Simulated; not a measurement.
# Property card for TiAu

Method: DFT PBE, scalar-relativistic, plane waves, PAW.

Settings: cutoff 420 eV, Γ-centred mesh 14×14×14 on the computed 2-atom cell, Gaussian smearing of 0.10 eV; no spin polarisation.

The structure is relaxed at this level of theory with its symmetry kept. Whether it is the stable form of this composition wasn't checked.

```cif
data_structure
_symmetry_space_group_name_H-M 'P 1'
_symmetry_Int_Tables_number 1
_cell_length_a 3.2636
_cell_length_b 3.2636
_cell_length_c 3.2636
_cell_angle_alpha 90.000
_cell_angle_beta 90.000
_cell_angle_gamma 90.000
_cell_volume 34.76
loop_
_atom_site_label
_atom_site_type_symbol
_atom_site_fract_x
_atom_site_fract_y
_atom_site_fract_z
_atom_site_occupancy
Ti1 Ti 0.50000 0.50000 0.50000 1
Au1 Au 0.00000 0.00000 0.00000 1
```

**Question.** Formation energy from the elements' standard states (uncorrected)?

**Answer.** -0.316 eV/atom.

**Question.** Density of states at the Fermi level?

**Answer.** 4.17 states/eV per cell.

**Question.** Löwdin character within 0.5 eV of the Fermi level?

**Answer.** Ti 3d 83 %, unprojected 8 %.

**Question.** Bulk modulus?

**Answer.** 142 GPa.

**Question.** Its pressure derivative?

**Answer.** 4.8.

**Question.** Bader charges (e)?

**Answer.** Ti (1 in the cell) 1.37, Au (1 in the cell) -1.37.

Spin-orbit coupling is left out, which matters for the bands of heavy elements. Spin polarisation was left out, and a magnetic state may lie lower.

Cost: 11 of the runs behind this needed 3.6 to 27 s of wall time each (median 4.2 s), on 1 to 4 threads of AMD EPYC 9R45 (Zen 5), where recorded. Among them: PBE cell relaxation, 4.1 s on 2 threads; PBE single point (8 runs), 3.6 to 27 s each on one thread. Each time covers all that its run computed. Some hosts were shared with other jobs. The program was a development build.
